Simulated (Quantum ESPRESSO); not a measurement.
# VRu (Pm-3m) in Quantum ESPRESSO: equation of state

How stiff is VRu in PBE, and what volume does it want? The cell is scaled to several volumes.

All numbers are computed with Quantum ESPRESSO 7.5; they aren't measurements. Logs are shortened: lines on timing, memory, paths and dates and some standing lists are left out, and cuts for length are marked.

**1. Starting point**

The structure is cubic, space group Pm-3m (No. 221). Conventional cell: a = 2.990 Å, b = 2.990 Å, c = 2.990 Å, α = 90.00°, β = 90.00°, γ = 90.00°. Around Ru (site symmetry m-3m) lie 8 V at 2.59 Å. V (site symmetry m-3m) has 8 Ru at 2.59 Å as nearest neighbours.

**2. Single point, PBE, collinear spin, ferromagnetic start, 12.56 Å³/atom**

pw.in reads:

```
&CONTROL
  calculation = 'scf'
  prefix = 'pwscf'
  outdir = './tmp'
  pseudo_dir = './pseudo'
  tprnfor = .true.
  tstress = .true.
  disk_io = 'nowf'
/
&SYSTEM
  ibrav = 0
  nat = 2
  ntyp = 2
  ecutwfc = 60
  ecutrho = 440
  nbnd = 25
  occupations = 'smearing'
  smearing = 'fd'
  degauss = 0.00367493
  nspin = 2
  starting_magnetization(1) = 0.0625
  starting_magnetization(2) = 0.1538
/
&ELECTRONS
  conv_thr = 4d-10
  electron_maxstep = 120
  mixing_beta = 0.3
/
ATOMIC_SPECIES
Ru   101.0700 Ru_ONCV_PBE-1.0.oncvpsp.upf
V     50.9415 v_pbe_v1.4.uspp.F.UPF
CELL_PARAMETERS angstrom
   2.9289624651    0.0000000000    0.0000000000
   0.0000000000    2.9289624651    0.0000000000
   0.0000000000    0.0000000000    2.9289624651
ATOMIC_POSITIONS crystal
Ru     0.0000000000    0.0000000000    0.0000000000
V      0.5000000000    0.5000000000    0.5000000000
K_POINTS automatic
9 9 9 0 0 0
```

Potentials or basis: SSSP 1.3 efficiency PBE.

Command:

```console
OMP_NUM_THREADS=1 pw.x -in pw.in > pw.out
```

pw.out:

```text
This program is part of the open-source Quantum ESPRESSO suite
     for quantum simulation of materials; please cite
[... 9 lines left out ...]
     --------------------
     sticks:   dense  smooth     PW     G-vecs:    dense   smooth      PW
     Sum        1085     593    177                26529    10779    1839

     Using Slab Decomposition

     bravais-lattice index     =            0
     lattice parameter (alat)  =       5.5349  a.u.
     unit-cell volume          =     169.5657 (a.u.)^3
     number of atoms/cell      =            2
     number of atomic types    =            2
     number of electrons       =        29.00
     number of Kohn-Sham states=           25
     kinetic-energy cutoff     =      60.0000  Ry
     charge density cutoff     =     440.0000  Ry
     scf convergence threshold =      4.0E-10
     mixing beta               =       0.3000
     number of iterations used =            8  plain     mixing
     Exchange-correlation=  SLA  PW   PBX  PBC
                           (   1   4   3   4   0   0   0)

     celldm(1)=   5.534937  celldm(2)=   0.000000  celldm(3)=   0.000000
     celldm(4)=   0.000000  celldm(5)=   0.000000  celldm(6)=   0.000000

     crystal axes: (cart. coord. in units of alat)
               a(1) = (   1.000000   0.000000   0.000000 )
               a(2) = (   0.000000   1.000000   0.000000 )
               a(3) = (   0.000000   0.000000   1.000000 )

     reciprocal axes: (cart. coord. in units 2 pi/alat)
               b(1) = (  1.000000  0.000000  0.000000 )
               b(2) = (  0.000000  1.000000  0.000000 )
               b(3) = (  0.000000  0.000000  1.000000 )

     PseudoPot. # 1 for Ru read from file:
     Ru_ONCV_PBE-1.0.oncvpsp.upf
     Pseudo is Norm-conserving, Zval = 16.0
     Generated using ONCVPSP code by D. R. Hamann
     Using radial grid of 1458 points,  6 beta functions with:
                l(1) =   0
                l(2) =   0
                l(3) =   1
                l(4) =   1
                l(5) =   2
                l(6) =   2

     PseudoPot. # 2 for V  read from file:
     v_pbe_v1.4.uspp.F.UPF
     Pseudo is Ultrasoft + core correction, Zval = 13.0
     Generated by new atomic code, or converted to UPF format
     Using radial grid of  853 points,  6 beta functions with:
                l(1) =   0
                l(2) =   0
                l(3) =   1
                l(4) =   1
                l(5) =   2
                l(6) =   2
     Q(r) pseudized with  8 coefficients,  rinner =    1.100   1.100   1.100
                                                       1.100   1.100

     atomic species   valence    mass     pseudopotential
     Ru               16.00   101.07000     Ru( 1.00)
     V                13.00    50.94150     V ( 1.00)

     Starting magnetic structure
     atomic species   magnetization
     Ru              0.062
     V               0.154

     48 Sym. Ops., with inversion, found

   Cartesian axes

     site n.     atom                  positions (alat units)
         1        Ru     tau(   1) = (   0.0000000   0.0000000   0.0000000  )
         2        V      tau(   2) = (   0.5000000   0.5000000   0.5000000  )

     number of k points=    35  Fermi-Dirac smearing, width (Ry)=  0.0037
                       cart. coord. in units 2pi/alat
        k(    1) = (   0.0000000   0.0000000   0.0000000), wk =   0.0013717
        k(    2) = (   0.0000000   0.0000000   0.1111111), wk =   0.0082305
        k(    3) = (   0.0000000   0.0000000   0.2222222), wk =   0.0082305
        k(    4) = (   0.0000000   0.0000000   0.3333333), wk =   0.0082305
        k(    5) = (   0.0000000   0.0000000   0.4444444), wk =   0.0082305
        k(    6) = (   0.0000000   0.1111111   0.1111111), wk =   0.0164609
[... 27 lines left out ...]
        k(   34) = (   0.3333333   0.4444444   0.4444444), wk =   0.0329218
        k(   35) = (   0.4444444   0.4444444   0.4444444), wk =   0.0109739

     Dense  grid:    26529 G-vectors     FFT dimensions: (  40,  40,  40)

     Smooth grid:    10779 G-vectors     FFT dimensions: (  27,  27,  27)

     Check: negative core charge=   -0.000006
     Generating pointlists ...
     new r_m :   0.3572 (alat units)  1.9773 (a.u.) for type    1
     new r_m :   0.3572 (alat units)  1.9773 (a.u.) for type    2

     Initial potential from superposition of free atoms

     starting charge      28.9982, renormalised to      29.0000

     negative rho (up, down):  3.316E-04 2.418E-04
     Starting wfcs are   20 randomized atomic wfcs +    5 random wfcs

     Self-consistent Calculation

     iteration #  1     ecut=    60.00 Ry     beta= 0.30
     Davidson diagonalization with overlap
     ethr =  1.00E-02,  avg # of iterations =  3.4

     negative rho (up, down):  3.423E-04 3.366E-04

     total energy              =    -333.51604096 Ry
     estimated scf accuracy    <       0.38174106 Ry

     total magnetization       =     0.94 Bohr mag/cell
     absolute magnetization    =     0.95 Bohr mag/cell

     iteration #  2     ecut=    60.00 Ry     beta= 0.30
     Davidson diagonalization with overlap
     ethr =  1.32E-03,  avg # of iterations =  1.8

     negative rho (up, down):  3.079E-04 3.353E-04

     total energy              =    -333.50451460 Ry
     estimated scf accuracy    <       1.28743315 Ry

     total magnetization       =     1.06 Bohr mag/cell
     absolute magnetization    =     1.07 Bohr mag/cell

     iteration #  3     ecut=    60.00 Ry     beta= 0.30
     Davidson diagonalization with overlap
     ethr =  1.32E-03,  avg # of iterations =  1.0

     negative rho (up, down):  2.639E-04 8.327E-04
[... 184 lines left out ...]
     total magnetization       =     0.22 Bohr mag/cell
     absolute magnetization    =     0.24 Bohr mag/cell

     iteration # 19     ecut=    60.00 Ry     beta= 0.30
     Davidson diagonalization with overlap
     ethr =  1.28E-11,  avg # of iterations =  2.8

     negative rho (up, down):  3.310E-04 3.908E-04

     total energy              =    -333.64394250 Ry
     estimated scf accuracy    <          6.3E-10 Ry

     total magnetization       =     0.21 Bohr mag/cell
     absolute magnetization    =     0.23 Bohr mag/cell

     iteration # 20     ecut=    60.00 Ry     beta= 0.30
     Davidson diagonalization with overlap
     ethr =  2.19E-12,  avg # of iterations =  2.0

     negative rho (up, down):  3.309E-04 3.908E-04

     Magnetic moment per site  (integrated on atomic sphere of radius R)
     atom   1 (R=0.357)  charge= 13.6884  magn= -0.0033
     atom   2 (R=0.357)  charge= 11.2300  magn=  0.1899

     End of self-consistent calculation

 ------ SPIN UP ------------

          k = 0.0000 0.0000 0.0000 (  1357 PWs)   bands (ev):

   -50.5305 -42.0590 -20.4751 -20.4751 -20.4751 -15.7818 -15.7818 -15.7818
    14.5287  16.5800  16.5800  20.5324  20.5324  20.5324  23.4981  23.4981
    25.2390  25.2390  25.2390  32.6700  32.6700  32.6700  41.4387  41.4387
    41.5563

          k = 0.0000 0.0000 0.1111 (  1341 PWs)   bands (ev):

   -50.5277 -42.0576 -20.4999 -20.4691 -20.4691 -15.8126 -15.7854 -15.7854
    14.8099  16.7185  16.8007  20.4973  20.4973  20.6357  23.2442  23.5913
    24.7844  24.7844  25.0847  31.6953  33.4369  33.4369  40.5746  41.6022
    41.9335

          k = 0.0000 0.0000 0.2222 (  1330 PWs)   bands (ev):

   -50.5205 -42.0541 -20.5622 -20.4539 -20.4539 -15.8900 -15.7946 -15.7946
    15.5822  17.1189  17.3970  20.4253  20.4253  20.9327  22.5577  23.8402
    23.8402  23.8447  24.6603  29.6265  35.2984  35.2984  39.8073  41.2838
    42.8369

          k = 0.0000 0.0000 0.3333 (  1326 PWs)   bands (ev):

   -50.5124 -42.0502 -20.6324 -20.4365 -20.4365 -15.9770 -15.8053 -15.8053
    16.6068  17.7202  18.1656  20.3820  20.3820  21.3731  21.6419  22.9489
    22.9489  24.0775  24.1981  27.4683  37.6464  37.6464  39.3057  40.6131
    43.0866

          k = 0.0000 0.0000 0.4444 (  1326 PWs)   bands (ev):
[... 195 lines left out ...]
          k = 0.3333 0.3333 0.4444 (  1340 PWs)   bands (ev):

   -50.4763 -42.0140 -20.6716 -20.6149 -20.5917 -15.9704 -15.9549 -15.9182
    17.8007  18.4341  18.4798  19.6843  19.7818  20.8195  23.3049  23.4013
    24.0656  24.4013  28.6934  30.2049  33.8029  34.2322  35.5418  35.6244
    38.2697

          k = 0.3333 0.4444 0.4444 (  1338 PWs)   bands (ev):

   -50.4719 -42.0092 -20.6612 -20.6592 -20.5873 -15.9793 -15.9786 -15.9448
    17.8215  18.3799  18.3920  19.4198  20.7928  20.7980  23.2628  23.3121
    24.2559  24.4586  29.8623  30.7392  32.8117  34.0458  34.9960  36.3224
    36.5978

          k = 0.4444 0.4444 0.4444 (  1352 PWs)   bands (ev):

   -50.4675 -42.0044 -20.6454 -20.6400 -20.6400 -15.9964 -15.9964 -15.9878
    18.1519  18.3127  18.3127  20.3942  20.3942  20.4384  23.2469  23.2469
    24.4678  24.4678  31.3076  32.5746  32.5746  33.7892  34.7032  34.8772
    34.8772

 ------ SPIN DOWN ----------

          k = 0.0000 0.0000 0.0000 (  1357 PWs)   bands (ev):

   -50.5311 -41.8519 -20.4759 -20.4759 -20.4759 -15.5786 -15.5786 -15.5786
    14.5715  16.6207  16.6207  20.5862  20.5862  20.5862  23.6121  23.6121
    25.3837  25.3837  25.3837  32.7255  32.7255  32.7255  41.5100  41.5101
    41.5846

          k = 0.0000 0.0000 0.1111 (  1341 PWs)   bands (ev):

   -50.5283 -41.8506 -20.5008 -20.4700 -20.4700 -15.6095 -15.5821 -15.5821
    14.8527  16.7584  16.8417  20.5472  20.5472  20.6876  23.3574  23.7053
    24.9291  24.9291  25.2310  31.7533  33.4961  33.4961  40.6360  41.6694
    41.9628

          k = 0.0000 0.0000 0.2222 (  1330 PWs)   bands (ev):

   -50.5212 -41.8470 -20.5635 -20.4553 -20.4553 -15.6870 -15.5909 -15.5909
    15.6241  17.1557  17.4405  20.4634  20.4634  20.9777  22.6702  23.9572
    23.9908  23.9908  24.8125  29.6896  35.3629  35.3629  39.8777  41.3418
    42.8677

          k = 0.0000 0.0000 0.3333 (  1326 PWs)   bands (ev):

   -50.5132 -41.8431 -20.6342 -20.4384 -20.4384 -15.7743 -15.6010 -15.6010
    16.6436  17.7490  18.2185  20.4011  20.4011  21.4020  21.7584  23.1144
    23.1144  24.2449  24.3005  27.5424  37.7144  37.7144  39.3831  40.6590
    43.1124

          k = 0.0000 0.0000 0.4444 (  1326 PWs)   bands (ev):
[... 195 lines left out ...]
          k = 0.3333 0.3333 0.4444 (  1340 PWs)   bands (ev):

   -50.4771 -41.8065 -20.6727 -20.6160 -20.5938 -15.7684 -15.7515 -15.7157
    17.8289  18.4537  18.5214  19.7638  19.8476  20.9372  23.3975  23.4532
    24.2133  24.5627  28.7918  30.2875  33.8691  34.2952  35.6099  35.6835
    38.3333

          k = 0.3333 0.4444 0.4444 (  1338 PWs)   bands (ev):

   -50.4726 -41.8017 -20.6626 -20.6607 -20.5894 -15.7767 -15.7762 -15.7416
    17.8436  18.4052  18.4172  19.5091  20.9035  20.9173  23.2926  23.3785
    24.4117  24.6267  29.9520  30.8188  32.8839  34.1265  35.0501  36.3731
    36.6650

          k = 0.4444 0.4444 0.4444 (  1352 PWs)   bands (ev):

   -50.4682 -41.7969 -20.6473 -20.6421 -20.6421 -15.7933 -15.7933 -15.7850
    18.1695  18.3257  18.3257  20.5222  20.5222  20.5686  23.2728  23.2728
    24.6363  24.6363  31.3916  32.6528  32.6528  33.8703  34.7582  34.9307
    34.9307

     the Fermi energy is    22.8710 ev

!    total energy              =    -333.64394252 Ry
     estimated scf accuracy    <          1.7E-10 Ry
     smearing contrib. (-TS)   =      -0.00190755 Ry
     internal energy E=F+TS    =    -333.64203497 Ry

     The total energy is F=E-TS. E is the sum of the following terms:
     one-electron contribution =     -69.63465797 Ry
     hartree contribution      =      53.75233121 Ry
     xc contribution           =     -39.62522838 Ry
     ewald contribution        =    -278.13447983 Ry

     total magnetization       =     0.21 Bohr mag/cell
     absolute magnetization    =     0.23 Bohr mag/cell

     convergence has been achieved in  20 iterations

     negative rho (up, down):  3.309E-04 3.908E-04

     Forces acting on atoms (cartesian axes, Ry/au):

     atom    1 type  1   force =     0.00000000    0.00000000    0.00000000
     atom    2 type  2   force =     0.00000000    0.00000000    0.00000000

     Total force =     0.000000     Total SCF correction =     0.000000

     Computing stress (Cartesian axis) and pressure

     negative rho (up, down):  3.309E-04 3.908E-04
          total   stress  (Ry/bohr**3)                   (kbar)     P=      225.50
   0.00153292   0.00000000   0.00000000          225.50        0.00        0.00
   0.00000000   0.00153292   0.00000000            0.00      225.50        0.00
   0.00000000   0.00000000   0.00153292            0.00        0.00      225.50

=------------------------------------------------------------------------------=
   JOB DONE.
=------------------------------------------------------------------------------=
```

Run time: 55 s. Hardware: 1 thread of Arm Neoverse V2, shared host; peak memory 0.16 GiB.

What came out:

```
Free energy                                           : -4539.4571 eV
Pressure                                              : 22.6 GPa
Band gap on the k mesh                                : none (metal or under the smearing width)
Net moment                                            : 0.21 μB per cell
Absolute moment                                       : 0.23 μB per cell
Site moments                                          : Ru -0.00; V +0.19 μB
Valence electrons inside the program's atomic spheres : Ru 13.69; V 11.23
```

**3. Single point, PBE, collinear spin, ferromagnetic start, 12.83 Å³/atom**

Changes to pw.in since step 2:

```diff
@@ -32,5 +32,5 @@
 CELL_PARAMETERS angstrom
-   2.9289624651    0.0000000000    0.0000000000
-   0.0000000000    2.9289624651    0.0000000000
-   0.0000000000    0.0000000000    2.9289624651
+   2.9495896409    0.0000000000    0.0000000000
+   0.0000000000    2.9495896409    0.0000000000
+   0.0000000000    0.0000000000    2.9495896409
 ATOMIC_POSITIONS crystal
```

Potentials or basis: SSSP 1.3 efficiency PBE.

Command:

```console
OMP_NUM_THREADS=1 pw.x -in pw.in > pw.out
```

Wall time 49 s (1 thread of Arm Neoverse V2, shared host); peak memory 0.16 GiB.

It converged, with:

```
Free energy                                           : -4539.5211 eV
Pressure                                              : 15.7 GPa
Band gap on the k mesh                                : none (metal or under the smearing width)
Net moment                                            : 0.35 μB per cell
Absolute moment                                       : 0.38 μB per cell
Site moments                                          : Ru -0.01; V +0.32 μB
Valence electrons inside the program's atomic spheres : Ru 13.72; V 11.24
```

**4. Single point, PBE, collinear spin, ferromagnetic start, 13.10 Å³/atom**

Changes to pw.in since step 3:

```diff
@@ -32,5 +32,5 @@
 CELL_PARAMETERS angstrom
-   2.9495896409    0.0000000000    0.0000000000
-   0.0000000000    2.9495896409    0.0000000000
-   0.0000000000    0.0000000000    2.9495896409
+   2.9699322813    0.0000000000    0.0000000000
+   0.0000000000    2.9699322813    0.0000000000
+   0.0000000000    0.0000000000    2.9699322813
 ATOMIC_POSITIONS crystal
```

Command:

```console
OMP_NUM_THREADS=1 pw.x -in pw.in > pw.out
```

Run time: 46 s. Hardware: 1 thread of Arm Neoverse V2, shared host; peak memory 0.16 GiB.

Results (log left out):

| Quantity | Value |
| --- | --- |
| Free energy | -4539.5636 eV |
| Pressure | 9.7 GPa |
| Band gap on the k mesh | none (metal or under the smearing width) |
| Net moment | 0.46 μB per cell |
| Absolute moment | 0.52 μB per cell |
| Site moments | Ru -0.02; V +0.43 μB |
| Valence electrons inside the program's atomic spheres | Ru 13.76; V 11.25 |

**5. Single point, PBE, collinear spin, ferromagnetic start, 13.37 Å³/atom**

Changes to pw.in since step 4:

```diff
@@ -32,5 +32,5 @@
 CELL_PARAMETERS angstrom
-   2.9699322813    0.0000000000    0.0000000000
-   0.0000000000    2.9699322813    0.0000000000
-   0.0000000000    0.0000000000    2.9699322813
+   2.9900000000    0.0000000000    0.0000000000
+   0.0000000000    2.9900000000    0.0000000000
+   0.0000000000    0.0000000000    2.9900000000
 ATOMIC_POSITIONS crystal
```

Command:

```console
OMP_NUM_THREADS=1 pw.x -in pw.in > pw.out
```

Wall time 48 s (1 thread of Arm Neoverse V2, shared host); peak memory 0.17 GiB.

Results (log left out):

| Quantity | Value |
| --- | --- |
| Free energy | -4539.5870 eV |
| Pressure | 4.2 GPa |
| Band gap on the k mesh | none (metal or under the smearing width) |
| Net moment | 0.55 μB per cell |
| Absolute moment | 0.64 μB per cell |
| Site moments | Ru -0.03; V +0.53 μB |
| Valence electrons inside the program's atomic spheres | Ru 13.79; V 11.26 |

**6. Single point, PBE, collinear spin, ferromagnetic start, 13.63 Å³/atom**

Changes to pw.in since step 5:

```diff
@@ -32,5 +32,5 @@
 CELL_PARAMETERS angstrom
-   2.9900000000    0.0000000000    0.0000000000
-   0.0000000000    2.9900000000    0.0000000000
-   0.0000000000    0.0000000000    2.9900000000
+   3.0098019016    0.0000000000    0.0000000000
+   0.0000000000    3.0098019016    0.0000000000
+   0.0000000000    0.0000000000    3.0098019016
 ATOMIC_POSITIONS crystal
```

Potentials or basis: SSSP 1.3 efficiency PBE.

Command:

```console
OMP_NUM_THREADS=1 pw.x -in pw.in > pw.out
```

It took 45 s on 1 thread of Arm Neoverse V2, shared host; peak memory 0.17 GiB.

The run converged. Its results:

* Free energy: -4539.5932 eV
* Pressure: -0.6 GPa
* Band gap on the k mesh: none (metal or under the smearing width)
* Net moment: 0.63 μB per cell
* Absolute moment: 0.75 μB per cell
* Site moments: Ru -0.05; V +0.61 μB
* Valence electrons inside the program's atomic spheres: Ru 13.82; V 11.27

**7. Single point, PBE, collinear spin, ferromagnetic start, 13.90 Å³/atom**

Changes to pw.in since step 6:

```diff
@@ -32,5 +32,5 @@
 CELL_PARAMETERS angstrom
-   3.0098019016    0.0000000000    0.0000000000
-   0.0000000000    3.0098019016    0.0000000000
-   0.0000000000    0.0000000000    3.0098019016
+   3.0293466174    0.0000000000    0.0000000000
+   0.0000000000    3.0293466174    0.0000000000
+   0.0000000000    0.0000000000    3.0293466174
 ATOMIC_POSITIONS crystal
```

Command:

```console
OMP_NUM_THREADS=1 pw.x -in pw.in > pw.out
```

Run time: 46 s. Hardware: 1 thread of Arm Neoverse V2, shared host; peak memory 0.17 GiB.

The run converged. Its results:

| Property | Result |
| --- | --- |
| Free energy | -4539.5840 eV |
| Pressure | -5.0 GPa |
| Band gap on the k mesh | none (metal or under the smearing width) |
| Net moment | 0.68 μB per cell |
| Absolute moment | 0.82 μB per cell |
| Site moments | Ru -0.06; V +0.67 μB |
| Valence electrons inside the program's atomic spheres | Ru 13.85; V 11.27 |

**8. Single point, PBE, collinear spin, ferromagnetic start, 14.17 Å³/atom**

Changes to pw.in since step 7:

```diff
@@ -32,5 +32,5 @@
 CELL_PARAMETERS angstrom
-   3.0293466174    0.0000000000    0.0000000000
-   0.0000000000    3.0293466174    0.0000000000
-   0.0000000000    0.0000000000    3.0293466174
+   3.0486423390    0.0000000000    0.0000000000
+   0.0000000000    3.0486423390    0.0000000000
+   0.0000000000    0.0000000000    3.0486423390
 ATOMIC_POSITIONS crystal
```

Command:

```console
OMP_NUM_THREADS=1 pw.x -in pw.in > pw.out
```

Run time: 47 s. Hardware: 1 thread of Arm Neoverse V2, shared host; peak memory 0.17 GiB.

The run converged. Its results:

- Free energy: -4539.5607 eV
- Pressure: -9.0 GPa
- Band gap on the k mesh: none (metal or under the smearing width)
- Net moment: 0.71 μB per cell
- Absolute moment: 0.88 μB per cell
- Site moments: Ru -0.08; V +0.71 μB
- Valence electrons inside the program's atomic spheres: Ru 13.88; V 11.28

**9. Equation of state, PBE, collinear spin, ferromagnetic start**

Potentials or basis: SSSP 1.3 efficiency PBE.

No new run: the results of the series are fitted here.

What came out:

| Property | Result |
| --- | --- |
| Equilibrium volume | 13.60 Å³/atom |
| Bulk modulus | 239 GPa |
| Pressure derivative of the bulk modulus | 4.4 |

Energy against volume, from the lowest point:
| volume (Å³/atom) | energy (meV/atom) |
| --- | --- |
| 12.564 | 68.07 |
| 12.831 | 36.08 |
| 13.098 | 14.80 |
| 13.365 | 3.12 |
| 13.633 | 0.00 |
| 13.900 | 4.62 |
| 14.167 | 16.25 |

PBE usually gives volumes a little too large and moduli too small. Zero-point motion and thermal expansion aren't in these numbers.
